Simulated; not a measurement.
Set up this calculation, as the native input.

```
Task                                : band structure
Functional                          : LDA
Potentials or basis                 : built-in PAW
Cutoff                              : 420 eV (not typed: the program's choice for these potentials)
k mesh                              : 7 × 7 × 7
Occupations                         : fermi-dirac, width 0.05 eV
Spin                                : no spin polarisation
Hubbard terms                       : La f U = 2 eV
Path                                : [["G", "X", "W", "K", "G", "L", "U", "W", "L", "K"], ["U", "X"]]
Points for each segment of the path : 14
Hubbard projectors                  : ortho-atomic (the default)
Double counting                     : fll (the default)
```

The system is LaTe.

```
CELL_PARAMETERS angstrom
0.00000 3.21800 3.21800
3.21800 0.00000 3.21800
3.21800 3.21800 0.00000
ATOMIC_POSITIONS crystal
La 0.00000 0.00000 0.00000
Te 0.50000 0.50000 0.50000
```

These files were run (other wordings do the same):

input.yaml

```yaml
crystal:
  lattice:
    - [0.0, 3.218, 3.218]
    - [3.218, 0.0, 3.218]
    - [3.218, 3.218, 0.0]
  atoms:
    - { symbol: La, position: [0.0, 0.0, 0.0] }
    - { symbol: Te, position: [0.5, 0.5, 0.5] }
hamiltonian:
  xc: lda
  pseudopotentials: { kind: paw }
  hubbard: { sites: [{ species: La, l: f, u_eff: 2.0 }] }
kpoints:
  mp_grid: { grid: [7, 7, 7] }
  band_path:
    path:
      - [[0.0, 0.0, 0.0], [0.5, 0.0, 0.5], [0.5, 0.25, 0.75], [0.375, 0.375, 0.75], [0.0, 0.0, 0.0], [0.5, 0.5, 0.5], [0.625, 0.25, 0.625], [0.5, 0.25, 0.75], [0.5, 0.5, 0.5], [0.375, 0.375, 0.75]]
      - [[0.625, 0.25, 0.625], [0.5, 0.0, 0.5]]
    npoints: 14
scf:
  occupations: { method: fermi_dirac, width: 0.05 }
  n_extra_bands: 6
output:
  forces: true
  stress: true
  eigenvalues: true
  fatbands: false
  write_density: true
  write_potential: true
  elf: true
  volumetric_format: npy
```

Potentials or basis: built-in PAW.

Command:

```console
$ dft run input.yaml --threads 2 --pin off --max-ram 5632MiB --backend cpu --events-out ev --progress --plain --runs-dir out
```

It gave:

| Item | Value |
| --- | --- |
| Pressure | -2.3 GPa |
| Band gap on the k mesh | none (metal or under the smearing width) |

Caveat: the magnetic or orbital state may not be the lowest; spin-orbit coupling is left out, which moves the levels of the heavy elements; U without spin polarisation on a metal has little footing; the PAW data sets come from PBE, with cores solved anew for the run's functional, which leaves a small shift of forces and pressure; the U is typed as a test and isn't derived for this compound.

Wall time 3.7 s on 2 threads of Arm Neoverse V2, on a shared host, peak memory 0.45 GiB.
